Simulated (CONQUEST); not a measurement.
ZrH2 under changes of volume

One of the cells (9.323 Å³/atom); the others are scaled copies at fixed shape and fractional positions:

```xyz
6
Lattice="3.4072 0.0000 0.0000 0.0000 3.4072 0.0000 0.0000 0.0000 4.8185" Properties=species:S:1:pos:R:3 pbc="T T T"
Zr    0.0000    0.0000    0.0000
Zr    1.7036    1.7036    2.4092
H     0.0000    1.7036    3.6138
H     1.7036    0.0000    1.2046
H     0.0000    1.7036    1.2046
H     1.7036    0.0000    3.6138
```

The cell is a database's computed one.

- Program: CONQUEST 1.3
- Functional: PBE
- Potentials or basis: PseudoDojo NC PBE, DZP, grid of 32 × 32 × 48 points
- k mesh: 8 × 8 × 6
- Occupations: fermi-dirac, width 0.05 eV
- Spin: no spin polarisation

| volume (Å³/atom) | energy over the lowest point (meV/atom) | pressure (GPa) |
| --- | --- | --- |
| 8.763 | ? | ? |
| 8.950 | 8.18 | 6.7 |
| 9.136 | 2.40 | 3.5 |
| 9.323 | 0.00 | 0.7 |
| 9.509 | 1.05 | -2.2 |
| 9.696 | 4.93 | -4.4 |
| 9.882 | 11.46 | -6.7 |

Problem. What does the run at 8.763 Å³/atom give?

Solution. Energy over the lowest point 17.94 meV/atom; pressure 10.2 GPa.

Worked out: A Birch-Murnaghan fit of order 3 (a polynomial in V^(-2/3)) to the other rows has its minimum at 9.36 Å³/atom with B0 = V·E''(V) = 137 GPa and B' = 3.9. It gives 18.02 meV/atom at 8.763 Å³/atom, against the run's 17.94, and -dE/dV = 10.2 GPa, against 10.2.

Energies are extrapolated to zero smearing.

Caveats: the basis of atomic orbitals isn't converged, which shifts pressures, moduli and gaps; the run breaks the cell's symmetry a little (some runs).

Run times: 7 timed runs behind this (PBE equation of state) took 52 to 71 s of wall time each (median 60 s), on one thread of AMD EPYC 9R45 (Zen 5). Launch command: `Conquest`. The hosts were shared with other jobs, which can slow a run.
